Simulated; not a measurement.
# Rb: competing structures

These are results of DFT PBEsol, scalar-relativistic, plane waves, PAW, not measurements. Settings: cutoff 420 eV, Γ-centred meshes no coarser than 0.19 Å⁻¹ for metals and 0.3 Å⁻¹ for insulators (2π included), Gaussian smearing.

Temperature and zero-point effects are left out. Only the structures computed here compete, so a lower one can exist. The k mesh leaves about 4 meV/atom of noise in metals. No run is spin-polarised.

```tsv
#	started from	space group	atoms	V (Å³/atom)	ΔE (meV/atom)	gap on mesh (eV)
1	database cell	P6_3/mmc (No. 194)	4	86.6	0	0.00
2	database cell	Fm-3m (No. 225)	1	86.8	0	0.00
3	samarium (9R) type	R-3m (No. 166)	3	86.6	0	0.00
4	database cell	P6_3/mmc (No. 194)	2	86.6	0	0.00
5	database cell	Im-3m (No. 229)	1	86.3	2	0.00
6	iodine type, changed	I4/mmm (No. 139)	1	86.7	3	0.00
7	database cell	I4/mmm (No. 139)	1	86.7	3	0.00
8	beta-tungsten (A15) type	Pm-3n (No. 223)	8	86.8	7	0.00
9	omega type	P6/mmm (No. 191)	3	87.0	10	0.00
10	database cell	Cmcm (No. 63)	2	89.0	32	0.00
11	black phosphorus type, changed	Fmmm (No. 69)	2	88.8	32	0.00
12	simple hexagonal type	P6/mmm (No. 191)	1	89.8	56	0.00
13	beta-tin type	I4_1/amd (No. 141)	2	89.6	63	0.00
14	simple cubic type	Pm-3m (No. 221)	1	94.5	101	0.00
15	alpha-boron type, changed	R-3m (No. 166)	12	105.1	122	0.00
16	diamond type	Fd-3m (No. 227)	2	130.8	283	0.00
```

The first two are tied within the noise. The first: Space group P6_3/mmc (No. 194), hexagonal, a = 4.977 Å, c = 16.144 Å. Around Rb on Wyckoff site a (2 atoms of the primitive cell) lie 12 Rb at 4.95–4.98 Å; Rb on Wyckoff site d (2 atoms of the primitive cell) is coordinated by 12 Rb at 4.95–4.98 Å.

Space group P6_3/mmc (No. 194). a = 4.977 Å, b = 4.977 Å, c = 16.144 Å, α = 90.00°, β = 90.00°, γ = 120.00°
```
atom  site  symmetry       x       y       z
  Rb    2a      -3m.  0.0000  0.0000  0.0000
  Rb    2d      -6m2  0.3333  0.6667  0.7500
```

The second: Space group Fm-3m (No. 225), cubic, a = 7.027 Å. Rb has 12 Rb at 4.97 Å.

Cost: 33 of the runs behind this (PBEsol cell relaxation) took 2.8 s to 16 min of wall time each (median 33 s), on 1 to 4 threads of various AMD EPYC and Arm Neoverse processors (where recorded). Some hosts were shared with other jobs. The program was a development build.
